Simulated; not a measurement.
Runs of the program on TiTe2. It takes space group P-3m1 (No. 164, trigonal). Conventional cell: a = 3.777 Å, b = 3.777 Å, c = 6.498 Å, α = 90.00°, β = 90.00°, γ = 120.00°. Te (site symmetry 3m) is surrounded by 3 Ti at 2.77 Å. Ti (site symmetry -3m) has 6 Te at 2.77 Å as nearest neighbours.

```tsv
task	level	potentials or basis	U	cell	k mesh	cutoff (eV)	atoms under strain	hubbard projectors	double counting	gap on the mesh (eV)	pressure (GPa)	relaxed volume (Å³/atom)	largest force (eV/Å)
phonons	LDA	built-in PAW	-	as given	7 × 7 × 4	420	-	-	-	none	-	-	-
elastic constants	r2SCAN	built-in PAW	-	as given	7 × 7 × 4	500	relaxed	-	-	none	(a)	-	-
relaxation of cell and atoms	BLYP	built-in PAW	-	relaxed	8 × 8 × 4	420	-	-	-	none	0.0	44.01	0.01
single point	PBE	built-in PAW	-	as given	8 × 8 × 4	500	-	-	-	none	0.9	-	0.01
relaxation of cell and atoms	PBEsol+U	built-in PAW	Ti d U = 7 eV	relaxed	8 × 8 × 4	420	-	ortho-atomic (the default)	fll (the default)	-	0.0	30.23	-
relaxation of cell and atoms	SVWN5	built-in PAW	-	relaxed	8 × 8 × 4	420	-	-	-	-	0.0	24.57	-
density of states	PBE	built-in PAW	-	as given	8 × 8 × 4	420	-	-	-	none	0.9	-	0.01
```

Alike in all rows: no spin polarisation; smearing fermi-dirac 0.05 eV.

Q: Fill in the values left out.

A: (a) 1.6.

Caveats: the PAW data sets come from PBE, with cores solved anew for the run's functional, which leaves a small shift of forces and pressure (some runs); the plane-wave basis is chosen anew once the cell has moved, so the energies of steps on either side of that aren't comparable (some runs); this functional lacks dispersion, which binds the layers, so the pressure and a relaxed spacing across them are unreliable (some runs); elastic constants of metals need much finer meshes, so these are rough (some runs); the volume moved by over 15 % (some runs); this functional lacks dispersion, which binds the layers, so the pressure and a relaxed spacing across them are unreliable, and here the layers came unbound (some runs); the volume moved by +64 % from the deposited cell, more than functionals usually miss (some runs).

A k mesh can miss the band edges, and the runs leave out spin-orbit coupling on Te.

A gap of «none» marks a metal or a gap under the smearing width.

Cost: 7 timed runs behind this took 2.6 s to 3.2 min of wall time each (median 20 s), on 2 threads of Arm Neoverse V1. For example: PBE single point (3 atoms), 2.6 s; SVWN5 cell relaxation (3 atoms), 11 s; PBEsol+U cell relaxation (3 atoms), 20 s; LDA phonon run, 33 s; BLYP cell relaxation (3 atoms), 74 s; r2SCAN elastic-constant run (3 atoms), 3.2 min. Launch command: `dft run input.yaml --threads 2 --pin off --max-ram 5120MiB --backend cpu --events-out ev --progress --plain --runs-dir out`. This isn't a like-for-like benchmark. The hosts were shared, so the times are rough. The program was a development build.
